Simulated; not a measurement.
## BeF$_{2}$: single run

Launch command:

```bash
dft run input.yaml --threads 1 --pin off --max-ram 2560MiB --backend cpu --events-out ev --progress --plain --runs-dir out
```

Input:

```yaml
crystal:
  lattice:
    - [4.698872, 0.0, 0.0]
    - [-2.349436, 4.069346, 0.0]
    - [0.0, 0.0, 5.197025]
  atoms:
    - { symbol: Be, position: [0.47, 0.0, 0.3333] }
    - { symbol: Be, position: [0.0, 0.47, 0.66663] }
    - { symbol: Be, position: [0.53, 0.53, 0.99997] }
    - { symbol: F, position: [0.419, 0.269, 0.213] }
    - { symbol: F, position: [0.731, 0.15, 0.54633] }
    - { symbol: F, position: [0.85, 0.581, 0.87967] }
    - { symbol: F, position: [0.269, 0.419, 0.787] }
    - { symbol: F, position: [0.15, 0.731, 0.45367] }
    - { symbol: F, position: [0.581, 0.85, 0.12033] }
  symmetry: { tolerance: 0.0003 }
kpoints:
  mp_grid: { grid: [5, 5, 4], shift: [0, 0, 0] }
magnetization:
  spin_polarized: false
scf:
  occupations: { method: fermi_dirac }
  n_extra_bands: 1
  lower_state_search: light
hamiltonian:
  pseudopotentials: { kind: paw }
  xc: pbe
basis:
  ecutwfc: 420
output:
  forces: true
  stress: true
  eigenvalues: true
```

Origin of the cell: a database entry, scaled a little.

The smearing width isn't typed, so it takes its default of 0.1 eV.

Output (shortened):

```
Warning: the atoms were moved onto the symmetric positions of the space group found under crystal.symmetry.tolerance 3.0e-4 (fractional; no operation is sought that the atoms, as they stand i […]
scf.n_extra_bands = 1 over 24 filled bands (N_el = 48.0): the run solves 25 bands
Pseudopotentials: kind: paw
Pseudopotential: Be, paw, valence charge 2, recommended cutoff 420 eV (normal), Be.paw
Pseudopotential: F, paw, valence charge 7, recommended cutoff 420 eV (normal), F.paw
Functional definition: PBE
  exchange = pbe_x(kappa = kappa, mu = beta*pi^2/3)
  correlation = pbe_c(beta = beta)
Crystal: 9 atoms, lattice volume = 99.374 Å³
Basis set: ecut = 420 eV, 1943 PW (Γ), exchange–correlation on 64×64×72 points (8 copies of the dense FFT grid, shifted against one another)
Bands: 25, of which v1, the nominal top of the filled ones, is band 24 counted from 1 (23 counted from 0)
Symmetry: 6 space group operations
[… 6 lines left out …]
Initial density: superposition of atomic densities (neutral atoms: chi_scale 0, normalization atom), corrected by the library's trained network
Functional: x = pbe(κ = 0.804, μ = 0.219515), c = pbe(β = 0.066725)
SCF iter   1: F=—  HF=-5141.010479 eV  Δρ=8.36e-4  dr2=1.86e-4
SCF iter   2: F=—  HF=-5141.011830 eV  Δρ=4.90e-4  dr2=8.83e-5
SCF iter   3: F=—  HF=-5141.012028 eV  Δρ=1.80e-4  dr2=1.44e-5
SCF iter   4: F=—  HF=-5141.011974 eV  Δρ=3.36e-5  dr2=6.50e-7
SCF iter   5: F=—  HF=-5141.011974 eV  Δρ=1.11e-5  dr2=1.08e-7
SCF iter   6: F=-5141.011974 eV  HF=-5141.011974 eV  Δρ=1.99e-6  dr2=3.02e-9
SCF 1 converged in 6 iterations: F = -5141.011974 eV  dr2 = 3.02e-9
SCF converged after 6 iterations
Free energy (F): -5141.011974 eV
Harris-Foulkes:  -5141.011974 eV  (|F-HF|=2.88e-9)
Internal energy: -5141.011974 eV  (E = F + TS)
E sigma→0 (E₀):  -5141.011974 eV
Fermi energy:    3.038836 eV
--- Per-component energies (eV) ---
  E_band       = -385.242190
  E_kinetic    = 1310.130321
  E_local      = -4174.913727  (includes V_loc(G=0)·N_el)
  E_nonlocal   = 456.460756
  E_hartree    = 1551.939168
  E_xc         = -537.524593
  E_vxc        = -675.154619  (∫ρ·V_xc dr)
  E_paw        = -1386.114140  (= ΣΔE_a)
  E_vpaw       = -405.656644  (= ΣTr[D̂ρ^β])
  E_aug_tail   = 0.012614  (compensation charges beyond the density's cutoff)
  E_ewald      = -2361.002374
  E_smearing   = -0.000000  (= −TS)
  Σ components = -5141.011974   (vs F -5141.011974, Δ=0.00e0)
--- Forces (eV/Å), atoms counted from 1 ---
  atom   1  Be     0.017741    -0.000000     0.000000
  atom   2  Be    -0.008870     0.015364    -0.000000
  atom   3  Be    -0.008870    -0.015364     0.000000
  atom   4  F     -0.332387    -0.037401     0.142035
  atom   5  F      0.198584    -0.269156     0.142035
  atom   6  F      0.133804     0.306556     0.142035
  atom   7  F      0.133804    -0.306556    -0.142035
  atom   8  F     -0.332387     0.037401    -0.142035
  atom   9  F      0.198584     0.269156    -0.142035
  max |Σ_I F_I| component: 5.55e-17 eV/Å
--- Stress (GPa, compression-positive) ---
        6.132715       0.000000       0.000000
        0.000000       6.132715       0.000000
        0.000000       0.000000       5.639161
  P = ⅓ Tr σ = 5.9682 GPa (59.682 kbar)
```

The run took 1.8 s on 1 thread of Intel(R) Xeon(R) 6975P-C (Granite Rapids), on a shared host, peak memory 0.35 GiB, from the program's own first density.
